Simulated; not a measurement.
Hf–S: is HfS3 on the hull?

Method: DFT PBE+D3(BJ), scalar-relativistic, plane waves, PAW. Settings: cutoff 420 eV, Γ-centred meshes spaced at most about 0.3 Å⁻¹, and about 0.25 Å⁻¹ or finer for metals (2π included), Gaussian smearing. No spin polarisation.

Formation energies are uncorrected and refer to the elements' standard structures at the same level.

All energies are static (0 K, no zero-point motion). Spin–orbit coupling, which can matter for Hf, is left out.

The table holds the lowest structure computed at each composition within 0.1 eV/atom of the hull, and the phase in question; other known phases may be missing.

| phase | form | source | x(S) | ΔE_f (eV/atom) |
| --- | --- | --- | --- | --- |
| Hf | element | - | 0.0000 | 0.000 |
| Hf2S | P6_3/mmc | Materials Project | 0.3333 | -1.115 |
| HfS | tungsten carbide type, P-6m2 | Materials Project | 0.5000 | -1.647 |
| HfS2 | cadmium iodide type, P-3m1 | Materials Project | 0.6667 | -1.612 |
| HfS3 | P2_1/m | Materials Project | 0.7500 | ? |
| S | element | - | 1.0000 | 0.000 |

**Question.** Below what formation energy would HfS3 be stable against the other rows?

**Answer.** The lowest mixture at x = 0.7500 joins HfS2 (x = 0.6667) and S (x = 1.0000). The lever rule gives a share t = (0.7500 − 0.6667)/(1.0000 − 0.6667) = 0.250 of the atoms in S, so the tie line stands at -1.612 + 0.250 × (0.000 − (-1.612)) = -1.209 eV/atom.

**Question.** What does the calculation give, and what follows?

**Answer.** The cell (P2_1/m; a = 5.055 Å, b = 3.580 Å, c = 8.899 Å, β = 97.1°) has -1.267 eV/atom, 58 meV/atom below the line. So it is stable against the phases computed.
